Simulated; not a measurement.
A plane-wave DFT run (scalar-relativistic PAW potentials unless the input names others): input and command.

```yaml
crystal:
  lattice:
    - [2.8394270062, 0.0, 0.0]
    - [0.0, 4.0155561815, 0.0]
    - [0.0, 0.0, 26.9785675155]
  atoms:
    - { symbol: Al, position: [0.5, 0.5, 0.315064912] }
    - { symbol: Al, position: [0.0, 0.0, 0.3676886661] }
    - { symbol: Al, position: [0.5, 0.5, 0.4203124202] }
    - { symbol: Al, position: [0.0011134731, 7.23286e-05, 0.4716547803] }
    - { symbol: Al, position: [0.504787047, 0.5000007819, 0.5278369774] }
    - { symbol: Al, position: [0.0127217699, 0.000188815, 0.5783094732] }
    - { symbol: O, position: [0.0140980766, 0.9967042709, 0.6420483312] }
    - { symbol: H, position: [-0.2974435169, 0.9968107683, 0.6580455744] }
basis:
  ecutwfc: 420
kpoints:
  mp_grid: { grid: [1, 1, 1] }
hamiltonian:
  xc: pbesol
scf:
  occupations: { method: gaussian, width: 0.1 }
  max_iter: 80
output:
  forces: true
  eigenvalues: true
efield:
  axis: 3
  dipole_correction: true
  ramp_width: 0.04
```

```bash
dft run input.yaml --threads 1 --pin off --max-ram 2560MiB --backend cpu --events-out ev --progress --plain --runs-dir out
```

Abridged log:
```
Pseudopotentials: kind: paw
Pseudopotential: Al, paw, valence charge 3, recommended cutoff 420 eV (normal)
Pseudopotential: O, paw, valence charge 6, recommended cutoff 420 eV (normal)
Pseudopotential: H, paw, valence charge 1, recommended cutoff 420 eV (normal)
Functional definition: PBEsol
Crystal: 8 atoms, lattice volume = 307.606 Å³
Basis set: ecut = 420 eV, 6051 PW (Γ), exchange–correlation on 40×54×384 points (8 copies of the dense FFT grid, shifted against one another)
Bands: 21, of which v1, the nominal top of the filled ones, is band 13 counted from 1 (12 counted from 0)
Symmetry: 1 space group operations
Space group: P1 (ITA 1), of the structure as read, at distance tolerance 6.8e-5 Å
k-points: 1
Initial density: superposition of atomic densities (neutral atoms: chi_scale 0, normalization atom), corrected by the library's trained network
Initial wavefunctions: pseudopotential atomic-orbital guess
Functional: x = pbesol(κ = 0.804, μ = 0.12345679), c = pbesol(β = 0.046)
SCF iter   1: F=—  HF=-3727.690301 eV  |F-HF|=—  |Δ(HF+E_count)|=         —  Δρ=1.64e-2  dr2=1.14e0  ethr=1.77e-3  p=-0.033 e·Å  D=-1.95e-2 V/Å  ΔV_dip=0.53 eV  dr2_dipole=8.07e-2  V_vac-E_F(+/−)=4.37/3.84 eV  ⟨swp⟩=9.0  Hψ=153  notcnv=0
efield: sawtooth ramp at fractional position 0.9666 (placed from the atoms, in the widest stretch of the axis that holds none; the zero of the levels goes with the place), width 0.0400; the density the first Hamiltonian is built on has a dipole p = -0.033 e·Å; the dipole correction subtracts the counter field D = -1.95e-2 V/Å, which shifts the + side's vacuum level by +0.53 eV against the − side's; the planar-averaged density in the ramp window peaks in size at 6.7e-6 e/Å³
SCF iter   2: F=—  HF=-3727.614638 eV  |F-HF|=—  |Δ(HF+E_count)|=   7.57e-2  Δρ=1.83e-2  dr2=1.78e0  ethr=1.77e-3  p=-0.033 e·Å  D=-1.93e-2 V/Å  ΔV_dip=0.52 eV  dr2_dipole=1.78e-1  V_vac-E_F(+/−)=5.75/5.23 eV  ⟨swp⟩=3.0  Hψ=51  notcnv=0  defer=3
SCF iter   3: F=—  HF=-3727.474527 eV  |F-HF|=—  |Δ(HF+E_count)|=   1.40e-1  Δρ=8.94e-3  dr2=2.97e-1  ethr=1.77e-3  p=0.012 e·Å  D=7.29e-3 V/Å  ΔV_dip=-0.20 eV  dr2_dipole=3.68e-2  V_vac-E_F(+/−)=5.00/5.20 eV  ⟨swp⟩=3.0  Hψ=51  notcnv=0  defer=3
SCF iter   4: F=—  HF=-3727.435716 eV  |F-HF|=—  |Δ(HF+E_count)|=   3.88e-2  Δρ=4.16e-3  dr2=1.33e-1  ethr=1.19e-3  p=-0.007 e·Å  D=-3.84e-3 V/Å  ΔV_dip=0.10 eV  dr2_dipole=1.98e-3  V_vac-E_F(+/−)=5.19/5.09 eV  ⟨swp⟩=2.0  Hψ=41  notcnv=0  defer=3
SCF iter   5: F=—  HF=-3727.432722 eV  |F-HF|=—  |Δ(HF+E_count)|=   2.99e-3  Δρ=3.84e-3  dr2=1.06e-1  ethr=5.33e-4  p=-0.027 e·Å  D=-1.61e-2 V/Å  ΔV_dip=0.43 eV  dr2_dipole=1.69e-2  V_vac-E_F(+/−)=5.53/5.10 eV  ⟨swp⟩=3.0  Hψ=28  notcnv=0  defer=3
SCF iter   6: F=—  HF=-3727.429444 eV  |F-HF|=—  |Δ(HF+E_count)|=   3.28e-3  Δρ=2.51e-3  dr2=1.17e-1  ethr=4.22e-4  p=-0.014 e·Å  D=-8.42e-3 V/Å  ΔV_dip=0.23 eV  dr2_dipole=1.09e-2  V_vac-E_F(+/−)=5.37/5.15 eV  ⟨swp⟩=2.0  Hψ=30  notcnv=0  defer=3
SCF iter   7: F=—  HF=-3727.421728 eV  |F-HF|=—  |Δ(HF+E_count)|=   7.72e-3  Δρ=1.49e-3  dr2=2.14e-2  ethr=4.22e-4  p=-0.013 e·Å  D=-7.61e-3 V/Å  ΔV_dip=0.21 eV  dr2_dipole=5.84e-3  V_vac-E_F(+/−)=5.33/5.13 eV  ⟨swp⟩=1.0  Hψ=18  notcnv=0  defer=3
SCF iter   8: F=—  HF=-3727.420636 eV  |F-HF|=—  |Δ(HF+E_count)|=   1.09e-3  Δρ=6.07e-4  dr2=2.50e-3  ethr=8.56e-5  p=-0.009 e·Å  D=-5.13e-3 V/Å  ΔV_dip=0.14 eV  dr2_dipole=2.53e-4  V_vac-E_F(+/−)=5.26/5.12 eV  ⟨swp⟩=2.0  Hψ=24  notcnv=0  defer=3
   ...
SCF iter  13: F=—  HF=-3727.420852 eV  |F-HF|=—  |Δ(HF+E_count)|=   1.25e-5  Δρ=7.57e-5  dr2=2.62e-5  ethr=4.62e-7  p=-0.010 e·Å  D=-6.14e-3 V/Å  ΔV_dip=0.17 eV  dr2_dipole=5.25e-6  V_vac-E_F(+/−)=5.28/5.11 eV  ⟨swp⟩=2.0  Hψ=27  notcnv=0  defer=3
SCF iter  14: F=—  HF=-3727.420802 eV  |F-HF|=—  |Δ(HF+E_count)|=   5.05e-5  Δρ=3.40e-5  dr2=8.01e-6  ethr=1.05e-7  p=-0.010 e·Å  D=-6.01e-3 V/Å  ΔV_dip=0.16 eV  dr2_dipole=4.40e-7  V_vac-E_F(+/−)=5.27/5.11 eV  ⟨swp⟩=2.0  Hψ=31  notcnv=0  defer=3
SCF iter  15: F=—  HF=-3727.420803 eV  |F-HF|=—  |Δ(HF+E_count)|=   1.17e-6  Δρ=2.42e-5  dr2=6.26e-6  ethr=3.20e-8  p=-0.010 e·Å  D=-6.04e-3 V/Å  ΔV_dip=0.16 eV  dr2_dipole=3.21e-7  V_vac-E_F(+/−)=5.27/5.11 eV  ⟨swp⟩=2.0  Hψ=19  notcnv=0  defer=3
SCF iter  16: F=—  HF=-3727.420803 eV  |F-HF|=—  |Δ(HF+E_count)|=   3.19e-7  Δρ=1.91e-5  dr2=2.56e-6  ethr=2.51e-8  p=-0.010 e·Å  D=-6.03e-3 V/Å  ΔV_dip=0.16 eV  dr2_dipole=2.88e-13  V_vac-E_F(+/−)=5.27/5.11 eV  ⟨swp⟩=2.0  Hψ=19  notcnv=0  defer=3
SCF iter  17: F=—  HF=-3727.420803 eV  |F-HF|=—  |Δ(HF+E_count)|=   5.42e-7  Δρ=1.20e-5  dr2=1.11e-6  ethr=1.02e-8  p=-0.010 e·Å  D=-6.02e-3 V/Å  ΔV_dip=0.16 eV  dr2_dipole=1.08e-7  V_vac-E_F(+/−)=5.27/5.11 eV  ⟨swp⟩=2.0  Hψ=19  notcnv=0  defer=3
SCF iter  18: F=—  HF=-3727.420804 eV  |F-HF|=—  |Δ(HF+E_count)|=   4.11e-7  Δρ=7.26e-6  dr2=2.81e-7  ethr=4.46e-9  p=-0.010 e·Å  D=-6.02e-3 V/Å  ΔV_dip=0.16 eV  dr2_dipole=4.90e-11  V_vac-E_F(+/−)=5.27/5.11 eV  ⟨swp⟩=2.0  Hψ=25  notcnv=0  defer=3
SCF iter  19: F=—  HF=-3727.420804 eV  |F-HF|=—  |Δ(HF+E_count)|=   3.73e-8  Δρ=6.08e-6  dr2=3.08e-7  ethr=1.12e-9  p=-0.010 e·Å  D=-6.03e-3 V/Å  ΔV_dip=0.16 eV  dr2_dipole=5.70e-8  V_vac-E_F(+/−)=5.27/5.11 eV  ⟨swp⟩=2.0  Hψ=24  notcnv=0  defer=3
SCF iter  20: F=-3727.420804 eV  HF=-3727.420804 eV  |F-HF|=1.16e-7  |Δ(HF+E_count)|=   2.56e-8  Δρ=3.57e-6  dr2=7.01e-8  ethr=4.00e-10  p=-0.010 e·Å  D=-6.02e-3 V/Å  ΔV_dip=0.16 eV  dr2_dipole=1.34e-9  V_vac-E_F(+/−)=5.27/5.11 eV  ⟨swp⟩=15.0  Hψ=122  notcnv=0
SCF 1 converged in 20 iterations: F = -3727.420804 eV  dr2 = 7.01e-8
SCF converged after 20 iterations
Free energy (F): -3727.420804 eV
Harris-Foulkes:  -3727.420804 eV  (|F-HF|=1.16e-7)
Internal energy: -3727.364344 eV  (E = F + TS)
E sigma→0 (E₀):  -3727.392574 eV
Entropy (-TS):   -0.056459 eV (-7.057 meV/atom)
Fermi energy:    -0.507437 eV
Dipole field:    D = -0.006061 V/Å  (p = -0.010304 e·Å, saw-weighted, corrected)
Work function:   Φ+ = 5.2731 eV   Φ− = 5.1096 eV
Levels:          The Fermi level and band energies are counted from a zero that moves with the ramp; work functions are not
--- Forces (eV/Å), atoms counted from 1 ---
  atom   1  Al     0.00003335    -0.00332251    -0.65618358
  atom   2  Al    -0.00012957    -0.00600075     0.76793972
  atom   3  Al     0.00370005     0.00502989    -0.95185741
  atom   4  Al     0.00419941    -0.00433051     1.15395989
  atom   5  Al     0.02068532     0.00238166    -0.75326705
  atom   6  Al     0.01460802     0.00012132     0.42918939
  atom   7  O     -2.95184328     0.00866336     0.30450848
  atom   8  H      2.90819115    -0.00207494    -0.29428155
```

Problem. Find the fault.

Solution. The fault is one k-point for a small cell (kpoints.mp_grid.grid: [10, 7, 1] → [1, 1, 1], the first being the value of the sound run). Setting it back cures it. The run converged all the same, with an energy at zero smearing 523 meV/atom below the reference's, largest force 2.968 eV/Å, no gap on the mesh, so convergence alone doesn't show that an input is right. A reference run on usual settings, whose relaxation ended at this geometry, converged, and the end of its own relaxation has largest force 0.276 eV/Å (on an atom or along a direction that it held fixed), no gap on the mesh.

Time: 6.2 s on 1 thread of Intel(R) Xeon(R) Processor @ 2.50GHz (Skylake/Cascade Lake), with other jobs on the host, peak memory 0.36 GiB.